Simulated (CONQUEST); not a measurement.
Pd under changes of volume

One of the cells (14.750 Å³/atom); the others are scaled copies at fixed shape and fractional positions:

```
Pd
1.0
     2.75277    0.00000    0.00000
     0.00000    2.75277    0.00000
     0.00000    0.00000    3.89300
Pd
2
Direct
  0.00000 0.00000 0.00000
  0.50000 0.50000 0.50000
```

```yaml
Program: CONQUEST 1.3
Functional: PBE
Potentials_or_basis: PseudoDojo NC PBE, SZ, grid of 32 × 32 × 40 points
k_mesh: 10 × 10 × 7
Occupations: fermi-dirac, width 0.05 eV
Spin: no spin polarisation
```

```csv
volume (Å³/atom),energy over the lowest point (meV/atom),pressure (GPa)
13.865,?,?
14.160,223.38,37.6
14.455,159.96,31.8
14.750,106.94,26.4
15.045,63.18,21.6
15.340,27.86,17.3
15.635,0.00,13.5
```

**Question.** What does the run at 13.865 Å³/atom give?

**Answer.** Energy over the lowest point 298.40 meV/atom; pressure 44.4 GPa.

Worked out: A Birch-Murnaghan fit of order 3 (a polynomial in V^(-2/3)) to the other rows has no minimum within the range. It gives 298.38 meV/atom at 13.865 Å³/atom, against the run's 298.40, and -dE/dV = 44.1 GPa, against 44.4.

Energies are extrapolated to zero smearing.

Caveats: the atomic basis is small; the basis of atomic orbitals isn't converged, which shifts pressures, moduli and gaps; the run breaks the cell's symmetry a little (some runs).

Run times: 7 timed runs behind this (PBE equation of state) took 22 to 26 s of wall time each (median 23 s), on one thread of Intel Xeon Platinum 8488C (Sapphire Rapids). Launch command: `Conquest`. The hosts were shared with other jobs, which can slow a run.
